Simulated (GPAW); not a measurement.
# YTe (Fm-3m) in GPAW: single point with LDA

Aim: the single point of YTe with LDA.

Everything below comes from runs of GPAW 26.7.0. Logs are shortened: lines on timing, memory, paths and dates and some standing lists are left out, and cuts for length are marked. The log counts tension as positive stress, the text compression.

### 1 The crystal as given

The structure is cubic, space group Fm-3m (No. 225). Conventional cell: a = 6.080 Å, b = 6.080 Å, c = 6.080 Å, α = 90.00°, β = 90.00°, γ = 90.00°. Te (site symmetry m-3m) has 6 Y at 3.04 Å as nearest neighbours. Y (site symmetry m-3m) has 6 Te at 3.04 Å as nearest neighbours.

### 2 Single point, LDA

Contents of run.py:

```python
from ase import Atoms
from ase.dft.bandgap import bandgap
from ase.io import write
from ase.units import GPa
from gpaw import GPAW, PW

atoms = Atoms(['Te', 'Y'],
              cell=[[0.0, 3.04, 3.04],
                    [3.04, 0.0, 3.04],
                    [3.04, 3.04, 0.0]],
              scaled_positions=[[0.0, 0.0, 0.0],
                                [0.5, 0.5, 0.5]],
              pbc=True)

calc = GPAW(mode=PW(450),
            xc='LDA',
            kpts={'size': (6, 6, 6), 'gamma': True},
            occupations={'name': 'fermi-dirac', 'width': 0.05},
            nbands=19,
            maxiter=120,
            txt='gpaw.txt')
atoms.calc = calc
energy = atoms.get_potential_energy()
forces = atoms.get_forces()
stress = atoms.get_stress()
calc.write('gs.gpw')
write('result.traj', atoms)
print(f'Energy: {energy:.6f} eV')
print('Forces (eV/A):')
print(forces.round(4))
print('Stress (GPa):', (stress / GPa).round(3))
print('Fermi level:', round(calc.get_fermi_level(), 4), 'eV')
print(f'Gap: {bandgap(calc)[0]:.4f} eV, direct: {bandgap(calc, direct=True)[0]:.4f} eV')
```

Potentials or basis: the program's PAW data sets (release 1.2.1) made for this functional, pw.

The run is started by

```bash
$ OMP_NUM_THREADS=1 python run.py
```

gpaw.txt:

```text
__  _  _
 | _ |_)|_||  |
 |__||  | ||/\| - 26.7.0

Input parameters:
  mode=PW(ecut=450.00000000000006),
  kpts=MonkhorstPack(size=(6, 6, 6), gamma=True),
  maxiter=120,
  nbands=19,
  occupations=Occupations(name='fermi-dirac', width=0.05),
  xc=XC(name='LDA')

Diagonalizing LCAO Hamiltonian
Converting LCAO to pw mode

                Y

       Te

Atoms  # Å, Bohr magnetons
|   | symbol |        x |        y |        z |    initial magnetic moments |
|---|--------|----------|----------|----------|-----------------------------|
| 0 |     Te | 0.000000 | 0.000000 | 0.000000 | ( 0.0000,  0.0000,  0.0000) |
| 1 |      Y | 3.040000 | 3.040000 | 3.040000 | ( 0.0000,  0.0000,  0.0000) |

Unit cell  # Å
| periodic |        x |        y |        z |  lengths |    angles |
|----------|----------|----------|----------|----------|-----------|
|      yes | 0.000000 | 3.040000 | 3.040000 | 4.299209 | 60.000000 |
|      yes | 3.040000 | 0.000000 | 3.040000 | 4.299209 | 60.000000 |
|      yes | 3.040000 | 3.040000 | 0.000000 | 4.299209 | 60.000000 |

Number of symmetries: 48
Symmetry operations  # r_c * U_cc + t_c -> r_c
|    | kind |            matrix            |
|----|------|------------------------------|
|  0 |  σ   |  1, 0, 0,  1, 0,-1,  1,-1, 0 |
|  1 |  C2  |  1, 0, 0,  1,-1, 0,  1, 0,-1 |
|  2 |  E   |  1, 0, 0,  0, 1, 0,  0, 0, 1 |
|  3 |  σ   |  1, 0, 0,  0, 0, 1,  0, 1, 0 |
|  4 |  C4  |  1, 0,-1,  1, 0, 0,  1,-1, 0 |
|  5 |  S6  |  1, 0,-1,  1,-1, 0,  1, 0, 0 |
|  6 |  σ   |  1, 0,-1,  0, 1,-1,  0, 0,-1 |
|  7 |  C3  |  1, 0,-1,  0, 0,-1,  0, 1,-1 |
|  8 |  S6  |  1,-1, 0,  1, 0, 0,  1, 0,-1 |
|  9 |  C4  |  1,-1, 0,  1, 0,-1,  1, 0, 0 |
| 10 |  C3  |  1,-1, 0,  0,-1, 1,  0,-1, 0 |
| 11 |  σ   |  1,-1, 0,  0,-1, 0,  0,-1, 1 |
| 12 |  σ   |  0, 1, 0,  1, 0, 0,  0, 0, 1 |
| 13 |  C4  |  0, 1, 0,  0, 1,-1, -1, 1, 0 |
| 14 |  C3  |  0, 1, 0,  0, 0, 1,  1, 0, 0 |
| 15 |  S6  |  0, 1, 0, -1, 1, 0,  0, 1,-1 |
| 16 |  C2  |  0, 1,-1,  1, 0,-1,  0, 0,-1 |
| 17 |  σ   |  0, 1,-1,  0, 1, 0, -1, 1, 0 |
| 18 |  S4  |  0, 1,-1,  0, 0,-1,  1, 0,-1 |
| 19 |  C4  |  0, 1,-1, -1, 1, 0,  0, 1, 0 |
| 20 |  C3  |  0, 0, 1,  1, 0, 0,  0, 1, 0 |
| 21 |  σ   |  0, 0, 1,  0, 1, 0,  1, 0, 0 |
| 22 |  S6  |  0, 0, 1,  0,-1, 1, -1, 0, 1 |
| 23 |  C4  |  0, 0, 1, -1, 0, 1,  0,-1, 1 |
| 24 |  S4  |  0, 0,-1,  1, 0,-1,  0, 1,-1 |
| 25 |  C3  |  0, 0,-1,  0, 1,-1,  1, 0,-1 |
| 26 |  C2  |  0, 0,-1,  0,-1, 0, -1, 0, 0 |
| 27 |  S6  |  0, 0,-1, -1, 0, 0,  0,-1, 0 |
| 28 |  S4  |  0,-1, 1,  1,-1, 0,  0,-1, 0 |
| 29 |  C4  |  0,-1, 1,  0, 0, 1, -1, 0, 1 |
| 30 |  C2  |  0,-1, 1,  0,-1, 0,  1,-1, 0 |
| 31 |  σ   |  0,-1, 1, -1, 0, 1,  0, 0, 1 |
| 32 |  C3  |  0,-1, 0,  1,-1, 0,  0,-1, 1 |
| 33 |  S6  |  0,-1, 0,  0, 0,-1, -1, 0, 0 |
| 34 |  S4  |  0,-1, 0,  0,-1, 1,  1,-1, 0 |
| 35 |  C2  |  0,-1, 0, -1, 0, 0,  0, 0,-1 |
| 36 |  C2  | -1, 1, 0,  0, 1, 0,  0, 1,-1 |
| 37 |  S6  | -1, 1, 0,  0, 1,-1,  0, 1, 0 |
| 38 |  S4  | -1, 1, 0, -1, 0, 1, -1, 0, 0 |
| 39 |  C3  | -1, 1, 0, -1, 0, 0, -1, 0, 1 |
| 40 |  S6  | -1, 0, 1,  0, 0, 1,  0,-1, 1 |
| 41 |  C2  | -1, 0, 1,  0,-1, 1,  0, 0, 1 |
| 42 |  C3  | -1, 0, 1, -1, 1, 0, -1, 0, 0 |
| 43 |  S4  | -1, 0, 1, -1, 0, 0, -1, 1, 0 |
| 44 |  C2  | -1, 0, 0,  0, 0,-1,  0,-1, 0 |
| 45 |  i   | -1, 0, 0,  0,-1, 0,  0, 0,-1 |
| 46 |  σ   | -1, 0, 0, -1, 1, 0, -1, 0, 1 |
| 47 |  C2  | -1, 0, 0, -1, 0, 1, -1, 1, 0 |

BZ-sampling:
  Number of BZ points: 216
  Number of IBZ points: 16

  Monkhorst-Pack size: [6, 6, 6]
  Monkhorst-Pack shift: [0.08333333333333333, 0.08333333333333333, 0.08333333333333333]

K-points  # in reciprocal-cell coordinates
|     |                                coordinates |     weight |
|-----|--------------------------------------------|------------|
|   0 | (  0.00000000,   0.00000000,   0.00000000) | 0.00462963 |
|   1 | (  0.16666667,   0.16666667,   0.00000000) | 0.02777778 |
|   2 | (  0.16666667,   0.16666667,   0.16666667) | 0.03703704 |
|   3 | (  0.33333333,   0.16666667,   0.16666667) | 0.05555556 |
|   4 | (  0.33333333,   0.33333333,  -0.33333333) | 0.05555556 |
|   5 | (  0.33333333,   0.33333333,   0.00000000) | 0.02777778 |
|   6 | (  0.33333333,   0.33333333,   0.16666667) | 0.11111111 |
|   7 | (  0.33333333,   0.33333333,   0.33333333) | 0.03703704 |
|   8 | (  0.50000000,   0.33333333,  -0.33333333) | 0.11111111 |
|   9 | (  0.50000000,   0.33333333,  -0.16666667) | 0.05555556 |
| ... |                                            |            |
|  15 | (  0.50000000,   0.50000000,   0.50000000) | 0.01851852 |

Plane wave coefficients: 1243
Cutoff: 450.00000000000006 eV

Spin-components: 1 (collinear spins)
Bands:           19
Projectors:      11
Spin-degeneracy: 2
Datatype:        complex128

Parallelization:
  kpt:    1
  domain: 1
  band:   1

Density:
  Valence electrons: 17.0
  Components: 1
  Grid points: [24 24 24]
  Charge: 0.0  # |e|

Potential:
  Grid points: [24 24 24]

species:
  Te:
    name:    Tellurium
    Z:       52.0
    valence: 6
    core:    46
    charge:  0.0  # [|e|]
    compensation charges:
      type: gauss
      rc: 0.36  # [Å]
      lmax: 2
    cutoffs:
      filter: 2.09  # [Å]
      core: 3.17  # [Å]
    projectors
    | kind |    occ | energy [eV] | rcut [Å] |
    |------|--------|-------------|----------|
    |   5s |  2.000 |     -15.337 |    1.180 |
    |   5p |  4.000 |      -6.113 |    1.196 |
    |    s |        |      11.875 |    1.180 |
    |    p |        |      21.098 |    1.196 |
    |    d |        |       0.000 |    1.238 |

    Using partial waves for Te as LCAO basis

  Y:
    name:    Yttrium
    Z:       39.0
    valence: 11
    core:    28
    charge:  0.0  # [|e|]
    compensation charges:
      type: gauss
      rc: 0.40  # [Å]
      lmax: 2
    cutoffs:
      filter: 2.39  # [Å]
      core: 1.70  # [Å]
    projectors
    | kind |    occ | energy [eV] | rcut [Å] |
    |------|--------|-------------|----------|
    |   4s |  2.000 |     -47.976 |    1.328 |
    |   5s |  2.000 |      -4.228 |    1.328 |
    |   4p |  6.000 |     -27.951 |    1.318 |
    |   5p |  0.000 |      -1.496 |    1.318 |
    |   4d |  1.000 |      -2.645 |    1.286 |
    |    d |        |      24.567 |    1.286 |

    Using partial waves for Y as LCAO basis

Reference energy: -276625.382566  # eV

eigensolver:
  PPCG
  Converge bands: occupied
  niter=2

density mixing:
  MSR1-Mixer
  Pratt-step length: 0.05
  Maximum mixing coefficient: 0.75
  Old densities: 10
  SVD Regularization: 0.005
  Good broyden scale: 1.0
  Trust region scale: 1.0
  Backstep threshold: 4.0
  History deletion threshold: 6.0
  Fourier metric: weight=20.0, sigma=0.015

occupation numbers:
  Fermi-Dirac:
    width: 0.0500  # eV

poisson solver:
  ecut: 3600.0000000000005  # eV

xc functional:
  name: None

convergence criteria:
- Maximum [total energy] change in last 3 cyles: 0.0005 eV / valence electron
- Maximum integral of absolute [dens]ity change: 0.0001 electrons / valence electron
- Maximum integral of absolute [eigenst]ate change: 4e-08 eV^2 / valence electron
maximum number of iterations: 120

SCF iterations
|iter     | |      energy | eigst |  dens |
|---------|-|-------------|-------|-------|
|iter:   1| |  -11.989775 | -0.19 |       |
|iter:   2| |  -11.985423 | -2.22 | -1.40 |
|iter:   3| |  -11.951769 | -2.56 | -1.43 |
|iter:   4| |  -11.951801 | -4.17 | -1.90 |
|iter:   5| |  -11.951895c| -4.61 | -2.27 |
|iter:   6| |  -11.951901c| -6.59 | -3.45 |
|iter:   7| |  -11.951901c| -7.80c| -3.93 |
|iter:   8| |  -11.951902c| -8.87c| -5.13c|

Converged in 8 steps
Energy contributions relative to reference atoms: (reference = -276625.382566)

Energy contributions:
  Kinetic:          14.184258
  Coulomb:         -12.803635
  Zero:             -0.014973
  External:          0.000000
  Xc:              -13.313395
  Entropy:          -0.008315
  Spinorbit:         0.000000
  ----------------------------
  Free energy:     -11.956059
  Extrapolated:    -11.951902

dipole moment: (-26.009305, -26.009305, -26.009305)  # |e|*Ang

Fermi level: 8.646
Eigenvalues  # (at kpt = [0.000, 0.000, 0.000])
| band index |      eig [eV] | occ [0-2] |
|------------|---------------|-----------|
|          0 |       -35.022 |     2.000 |
|        ... |               |           |
|          3 |       -15.073 |     2.000 |
|          4 |        -4.688 |     2.000 |
|          5 |         6.433 |     2.000 |
|          6 |         6.433 |     2.000 |
|          7 |         6.433 |     2.000 |
|          8 |         8.334 |     1.996 |
|          9 |         8.334 |     1.996 |
|         10 |         8.334 |     1.996 |
|         11 |         8.956 |     0.004 |
|         12 |         8.956 |     0.004 |
|         13 |        10.073 |     0.000 |
|         14 |        13.937 |     0.000 |
|         15 |        19.124 |     0.000 |
|         16 |        19.124 |     0.000 |
|         17 |        19.224 |     0.000 |
|         18 |        19.224 |     0.000 |

No gap
No difference between direct/indirect transitions

Forces  # eV/Ang
|       x |       y |       z |
|---------|---------|---------|
| 0.00000 | 0.00000 | 0.00000 |  # Te   0
| 0.00000 | 0.00000 | 0.00000 |  # Y    1

Stress tensor  # eV/Ang^3
|         x |         y |         z |
|-----------|-----------|-----------|
|  0.014139 |  0.000000 | -0.000000 |
|  0.000000 |  0.014139 | -0.000000 |
| -0.000000 | -0.000000 |  0.014139 |

# Writing to gs.gpw (mode='')
```

It took 10 s on 1 thread of Intel Xeon Platinum 8259CL at 2.50GHz (Skylake/Cascade Lake), shared host; peak memory 0.15 GiB.

Results:

```
Free energy            : -11.9561 eV
Pressure               : -2.3 GPa
Band gap on the k mesh : none (metal or under the smearing width)
```

Caveat: the cutoff is short for stress and forces, so pressures can be off by a GPa or more. The run has no spin-orbit coupling, so splittings on Te are missing.
